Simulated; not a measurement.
## Spin–orbit splittings in AgO

```
CELL_PARAMETERS angstrom
0.00000 2.40800 2.40800
2.40800 0.00000 2.40800
2.40800 2.40800 0.00000
ATOMIC_POSITIONS crystal
Ag 0.00000 0.00000 0.00000
O 0.75000 0.75000 0.75000
```

Atom numbers follow the list: Ag1, O2.

The geometry is COD entry 7109246, unchecked; take it as a test cell.

All numbers are computed: DFT, PBE, all-electron LAPW, scalar-relativistic; DFT, PBE, all-electron LAPW, Dirac equation with spin-orbit coupling.

Settings: a Γ-centred 9×9×9 k mesh, Fermi–Dirac smearing of 0.02 eV, basis error target 0.5 meV/atom, no spin polarisation.

Levels between -6 and 4 eV, each run counted from its own valence-band top where it has a gap, else its Fermi level. Scalar levels are listed once for both spins; with the coupling every spinor state is counted. Levels near the edges of the range can cross them.

Question: At Γ (0.000, 0.000, 0.000) the scalar-relativistic levels are -3.25 (×2), 0.30, 0.92 (×3). What are they with spin–orbit coupling?

Answer: -5.96 (×2), -3.28 (×4), 0.28 (×2), 0.86 (×4), 1.01 (×2).

Question: At K (-0.375, 0.000, 0.375) the scalar-relativistic levels are -5.96, -4.96, -4.41, -3.54, -3.09, -2.54, -1.37, -0.82. What are they with spin–orbit coupling?

Answer: -5.96, -5.03, -4.95, -4.47, -4.42, -3.73, -3.50, -3.23, -2.97, -2.53 (×2), -1.53, -1.25, -0.87, -0.76.

Question: At L (0.000, 0.000, 0.500) the scalar-relativistic levels are -5.62 (×2), -5.30, -3.05 (×2), -2.83, -0.03 (×2). What are they with spin–orbit coupling?

Answer: -5.76 (×2), -5.55 (×2), -5.32 (×2), -3.34 (×2), -2.97 (×2), -2.70 (×2), -0.13 (×2), 0.04 (×2).

Cost: of two timed runs behind this (inputs of 2 atoms), the shorter took 26 s of wall time and the longer 37 s, on one thread of AMD EPYC 9R45 (Zen 5), where recorded. Launch command of the longer: `dft run input.yaml --threads 1 --pin off --max-ram 2048MiB --backend cpu --events-out ev --progress --plain --runs-dir out`. Some hosts were shared, and the program was a development build.
